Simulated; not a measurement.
Level of theory: DFT PBE, scalar-relativistic, plane waves, PAW. All cells share a 420 eV cutoff and Γ-centred k meshes spaced at most about 0.3 Å⁻¹ (2π included). No spin polarisation.

All energies are static (0 K, no zero-point motion).

Compare these two cells of Lu₂Se₃, each relaxed at this level.

A.

```yaml
crystal:
  lattice:
    - [2.02506, 1.16917, 10.94143]
    - [-2.02506, 1.16917, 10.94143]
    - [0.00000, -2.33834, 10.94143]
  atoms:
    - { symbol: Lu, position: [0.72327, 0.72327, 0.72327] }
    - { symbol: Lu, position: [0.27673, 0.27673, 0.27673] }
    - { symbol: Se, position: [0.43158, 0.43158, 0.43158] }
    - { symbol: Se, position: [0.56842, 0.56842, 0.56842] }
    - { symbol: Se, position: [0.00000, 0.00000, 0.00000] }
```

B.

```yaml
crystal:
  lattice:
    - [6.96205, 0.00000, 0.00000]
    - [-3.48102, 6.02931, 0.00000]
    - [0.00000, 0.00000, 3.62721]
  atoms:
    - { symbol: Lu, position: [0.33333, 0.66667, 0.50000] }
    - { symbol: Lu, position: [0.66667, 0.33333, 0.50000] }
    - { symbol: Se, position: [0.38477, 0.38477, 0.00000] }
    - { symbol: Se, position: [0.61523, 0.00000, 0.00000] }
    - { symbol: Se, position: [0.00000, 0.61523, 0.00000] }
```

**Question.** Which would you expect to be lower, and how large is the difference?

**Answer.** A is lower, by 99 meV/atom. A has space group R-3m (No. 166), 31.1 Å³/atom and a gap of 1.91 eV on its mesh; B has space group P-62m (No. 189), 30.5 Å³/atom and a gap of 1.23 eV. Counting Se atoms around Lu (those within 1.25 times the shortest such distance or 1.15 times the sum of covalent radii; a plus sign parts nearer from farther groups), A has Lu 3+3 and B has Lu 6. Both come from invented guesses. The lowest form computed isn't among them: it has space group Fddd (No. 70), 27.5 Å³/atom, is reached from a Materials Project cell and lies 68 meV/atom below the best shown.

No dispersion correction is applied, so the spacing and binding between layers, chains or molecules are poorly described (R-3m), and this can change margins and order among such cells. Kohn–Sham gaps at this level usually fall short of measured ones. Cells relaxed within their symmetry can be saddle points. Some structure types and database cells were kept out of the candidates from the start, so a known form may be missing.
